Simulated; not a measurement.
Bi2O3:

```
Bi O
1.0
     3.85352    0.00000    0.00000
    -1.92676    3.33725    0.00000
     0.00000    0.00000    5.92726
Bi O
2 3
Cartesian
  0.0000 2.2248 1.4434
  1.9268 1.1124 4.4839
  0.0000 0.0000 0.0000
  0.0000 2.2248 3.7432
  1.9268 1.1124 2.1841
```

Measurements of this composition are mostly on another form, of space group No. 14.

Base run:

| Quantity | Value |
| --- | --- |
| Program | unnamed code |
| Functional | LDA |
| Potentials or basis | built-in PAW |
| Cutoff | 420 eV (not typed: the program's choice for these potentials) |
| k mesh | 8 × 8 × 5 |
| Occupations | fermi-dirac, width 0.05 eV |
| Spin | no spin polarisation |

Its results: band gap on the k mesh 1.26 eV, indirect (least direct gap 1.71 eV); pressure -4.3 GPa; largest force 0.065 eV/Å.

Q: The run is repeated on the same cell with these changes: functional from LDA to PBE. What comes out?

A: Band gap on the k mesh 1.31 eV, indirect (least direct gap 1.74 eV); pressure 4.7 GPa; largest force 0.180 eV/Å.

PBE binds less tightly than LDA, so the same cell stands under more pressure.

Caveats: the k mesh misses the band edges, so the gap on the mesh is wider than the one along the path; spin-orbit coupling is left out, which as a rule narrows the gap of such compounds by several tenths of an eV; the PAW data sets come from PBE, with cores solved anew for the run's functional, which leaves a small shift of forces and pressure (some runs).

Wall-clock times with 5 atoms in the input: PBE band structure, 9.4 s; LDA band structure, 13 s. They ran on one thread of Intel Xeon at 2.3 GHz. Launch command: `dft run input.yaml --threads 1 --pin off --max-ram 3584MiB --backend cpu --events-out ev --progress --plain --runs-dir out`. This isn't a like-for-like benchmark. The hosts were shared with other jobs. The program was a development build.
